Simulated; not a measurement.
The elements of this relaxed trial crystal are hidden behind letters.

```
lattice vectors (Å)
   5.3121   -1.4958    0.0000
   5.3121    1.4958    0.0000
  -2.3186    0.0000    8.9558
fractional positions
X 0.4271 0.4271 0.0367
X 0.5788 0.5788 0.5170
X 0.9696 0.9696 0.7735
X 0.1382 0.1382 0.2396
X 0.3193 0.3193 0.5117
X 0.6755 0.6755 0.9857
Z 0.2386 0.2386 0.7617
Z 0.8823 0.8823 0.2815
Q 0.0504 0.0504 0.0076
Q 0.7230 0.7230 0.3849
```

The calculation used DFT PBE, scalar-relativistic, plane waves, PAW. Cutoff 420 eV, Γ-centred 14×14×4 mesh (10-atom cell), Gaussian smearing of 0.10 eV, no spin polarisation.

| Quantity | Value |
| --- | --- |
| Space group | Cm (No. 8) |
| Conventional cell | a = 10.624 Å, b = 2.992 Å, c = 9.251 Å, β = 104.5° |
| Volume per atom | 14.23 Å³ |
| Density | 4.31 g/cm³ |
| Energy over the elements | −0.84 eV/atom |
| Gap on the 14×14×4 mesh of the 10-atom cell | 0 eV (a metal) |

Energies are uncorrected and count from the elements' standard states at the same level.

Problem. X is a d-block element of period 4, Z is a p-block element of period 3 and Q is a p-block element of period 2. Which elements are they?

Solution. X = Ti, Z = Al, Q = N, so the formula is Ti3AlN. Density times volume gives a mean mass of 4.31 × 14.23/1.6605 = 36.9 u per atom, and this set has 36.9 u. Ti on its first site is surrounded by 2 N at 2.05 Å, 9 Ti at 2.79–3.00 Å and 3 Al at 2.82–2.85 Å; Al on its first site is surrounded by 9 Ti at 2.66–2.89 Å and 2 Al at 2.99 Å; around N on its first site lie 6 Ti at 2.04–2.12 Å; 7 more sites not described. Other sets within the hints have nearly the same mass, so mass alone doesn't settle it; this one was computed.

This cell was reached by moving the atoms of another relaxed cell at random and relaxing again, last within the group found; it had no such test of its own. Another cell of Ti3AlN relaxed alike, in Pm-3m (a Materials Project cell), lies 106 meV/atom lower, so this cell isn't the stable form at this level.

Wall times, where recorded: PBE single point (3 runs, 10 atoms), 4.6 to 25 s each; PBE cell relaxation (2 runs, 5 to 10 atoms), 8.1 s to 3.6 min each. They ran on one thread of AMD EPYC 9R45 (Zen 5). Launch command: `dft run input.yaml --threads 1 --pin off --max-ram 2560MiB --backend cpu --events-out ev --progress --plain --runs-dir out`. The times give a sense of scale, and aren't a controlled comparison. The hosts were shared, so the times are rough. The program was a development build.
